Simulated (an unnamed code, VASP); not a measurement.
# Two plane-wave programs on CaSe

```
Ca Se
1.0
     0.00000    2.95600    2.95600
     2.95600    0.00000    2.95600
     2.95600    2.95600    0.00000
Ca Se
1 1
Direct
  0.08457 0.08457 0.91543
  0.50000 0.50000 0.50000
```

Change from the starting cell: all Ca atoms moved -0.500 Å, as atom 1 towards its neighbour atom 2 (Se) at 2.956 Å.

Alike in both runs: task single point; functional PBE; k mesh 8 × 8 × 8; occupations gaussian, width 0.05 eV; no spin polarisation.

|  | VASP | unnamed code |
| --- | --- | --- |
| version | VASP 6.6.1 | unnamed code |
| potentials or method | VASP PAW PBE potentials, release 64 (Ca_sv, Se) | scalar-relativistic, plane waves, PAW |
| plane-wave cutoff (eV) | 520 | 420 |
| valence electrons in the cell | 16 | 26 |

|  | VASP | unnamed code | unnamed code less VASP |
| --- | --- | --- | --- |
| gap on the k mesh at the Fermi level (eV) | 2.47 | 2.48 | +0.008 |
| least direct gap on the mesh (eV) | 3.04 | 3.05 | +0.010 |
| pressure (GPa) | 6.7 | 6.5 | -0.23 |
| largest component of the traceless stress (GPa) | 12.74 | 12.58 | -0.164 |
| rms of the force components (eV/Å) | 1.732 | 1.708 | -0.0235 |

Atom by atom the forces differ by 0.024 eV/Å (rms over components). The two sets of potentials don't hold the same shells in valence.

Caveats: forces of over 1 eV/Å show positions far from the minimum, so gaps and moduli don't describe the material at rest. A k mesh can miss the band edges.
